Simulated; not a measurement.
ZnCu3 under changes of volume

One of the cells (11.929 Å³/atom); the others are scaled copies at fixed shape and fractional positions:

```
Zn Cu
1.0
     2.56146    0.00000    0.00000
    -1.28073    2.21829    0.00000
     0.00000    0.00000    8.39759
Zn Cu
1 3
Direct
  0.66667 0.33333 0.00000
  0.33333 0.66667 0.74593
  0.33333 0.66667 0.25407
  0.66667 0.33333 0.50000
```

The cell comes from a database or a generator and needn't be the stable form of this composition.

```yaml
Program: an electronic-structure code
Functional: PBE
Potentials_or_basis: built-in PAW
Cutoff: "420 eV (not typed: the program's choice for these potentials)"
k_mesh: 12 × 12 × 3
Occupations: fermi-dirac, width 0.05 eV
Spin: no spin polarisation
```

```tsv
volume (Å³/atom)	energy over the lowest point (meV/atom)	pressure (GPa)	largest force (eV/Å)
11.213	65.59	18.1	0.031
11.452	41.84	13.9	0.013
11.690	24.03	10.1	0.004
11.929	11.49	6.8	0.019
12.167	3.65	3.8	0.033
12.406	0.00	1.1	0.045
12.645	?	?	?
```

Problem. What does the run at 12.645 Å³/atom give?

Solution. Energy over the lowest point 0.08 meV/atom; pressure -1.2 GPa; largest force 0.057 eV/Å.

Worked out: A Birch-Murnaghan fit of order 3 (a polynomial in V^(-2/3)) to the other rows has its minimum at 12.52 Å³/atom, just outside them, with B0 = V·E''(V) = 125 GPa and B' = 4.9 at fixed shape and positions, which overstates the stiffness. It gives 0.12 meV/atom at 12.645 Å³/atom, against the run's 0.08, and -dE/dV = -1.2 GPa, against -1.2.

Energies are extrapolated to zero smearing.

Cost: 7 timed runs behind this (PBE single point; inputs of 4 atoms) needed 3.2 to 5 s of wall time each (median 4.1 s), on 2 threads of Arm Neoverse V1. Launch command: `dft run input.yaml --threads 2 --pin off --max-ram 5120MiB --backend cpu --events-out ev --progress --plain --runs-dir out`. The hosts were shared, so the times are rough. The program was a development build.
